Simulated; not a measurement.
# Debugging a calculation of Hf2S

Someone meant to compute Hf2S with PBEsol, plane waves and PAW and wrote this input.

```yaml
crystal:
  lattice:
    - [3.3742737662, 0.0, 0.0]
    - [-1.6871368831, 2.9222068008, 0.0]
    - [0.0, 0.0, 11.71740703]
  atoms:
    - { symbol: Hf, position: [0.6666666667, 0.3333333333, 0.89981164] }
    - { symbol: Hf, position: [0.3333333333, 0.6666666667, 0.39981164] }
    - { symbol: Hf, position: [0.6666666667, 0.3333333333, 0.60018836] }
    - { symbol: Hf, position: [0.3333333333, 0.6666666667, 0.10018836] }
    - { symbol: S, position: [0.0, 0.0, 0.75] }
    - { symbol: S, position: [0.0, 0.0, 0.25] }
basis:
  ecutwfc: 420
kpoints:
  mp_grid: { grid: [12, 12, 4] }
hamiltonian:
  xc: pbesol
scf:
  occupations: { method: gaussian, width: 0.1 }
  max_iter: 12
  convergence: { dr2_threshold: "1e-19 eV" }
output:
  forces: true
  stress: true
  eigenvalues: true
```

Command:

```bash
dft run input.yaml --threads 1 --pin off --max-ram 2560MiB --backend cpu --events-out ev --progress --plain --runs-dir out
```

Output, shortened (HF is the Harris–Foulkes energy, dr2 the density residual in eV):

```text
Pseudopotential: Hf, paw, valence charge 26, recommended cutoff 420 eV (normal)
Pseudopotential: S, paw, valence charge 6, recommended cutoff 420 eV (normal)
Crystal: 6 atoms, lattice volume = 115.537 Å³
Basis set: ecut = 420 eV, 2271 PW (Γ), exchange–correlation on 48×48×160 points (8 copies of the dense FFT grid, shifted against one another)
Bands: 70, of which v1, the nominal top of the filled ones, is band 58 counted from 1 (57 counted from 0)
Symmetry: 24 space group operations
Space group: P63/mmc (ITA 194), of the structure as read, at distance tolerance 4.9e-5 Å
k-points: 57 of 576
PAW frozen core: Hf, regenerated for the run's functional, and the local potential with it (the file was generated under x = pbe(κ = 0.804, μ = 0.2195), c = pbe(β = 0.0667))
PAW frozen core: S, regenerated for the run's functional, and the local potential with it (the file was generated under x = pbe(κ = 0.804, μ = 0.2195), c = pbe(β = 0.0667))
Initial density: superposition of atomic densities, corrected by the library's trained network
SCF iter   1: HF=-64168.519206 eV  Δρ=5.09e-3  dr2=5.34e-2
SCF iter   2: HF=-64168.515661 eV  Δρ=3.23e-3  dr2=2.48e-2
SCF iter   3: HF=-64168.511242 eV  Δρ=6.96e-4  dr2=1.33e-3
SCF iter   4: HF=-64168.510971 eV  Δρ=4.20e-4  dr2=3.92e-4
   ...
SCF iter  10: HF=-64168.510837 eV  Δρ=1.74e-7  dr2=4.65e-11
SCF iter  11: HF=-64168.510837 eV  Δρ=4.42e-8  dr2=2.00e-12
SCF iter  12: HF=-64168.510837 eV  Δρ=1.64e-8  dr2=3.16e-13
Error: did not converge after 12 iterations: onsite_residual = 1.11e-12 (threshold 1.00e-19), under the density mixer `msr1`, which `scf.mixing.algorithm: auto` chose by the deck's other keys (type `scf.mixing.algorithm: msr1` to keep it); raise `scf.max_iter`, which need not help a stalled SCF …
```

**Question.** Why did this happen?

**Answer.** The fault is an SCF threshold too tight for the iterations allowed. The residual can't fall so far within the iterations allowed. The cure is the default threshold.

The change to the input:

```diff
 scf:
-  max_iter: 12
-  convergence: { dr2_threshold: "1e-19 eV" }
```

The mended run converges, with a pressure of -2.84 GPa, no gap.

Time of the mended run: 27 s on 1 thread of Arm Neoverse V2, on a shared host, peak memory 0.57 GiB.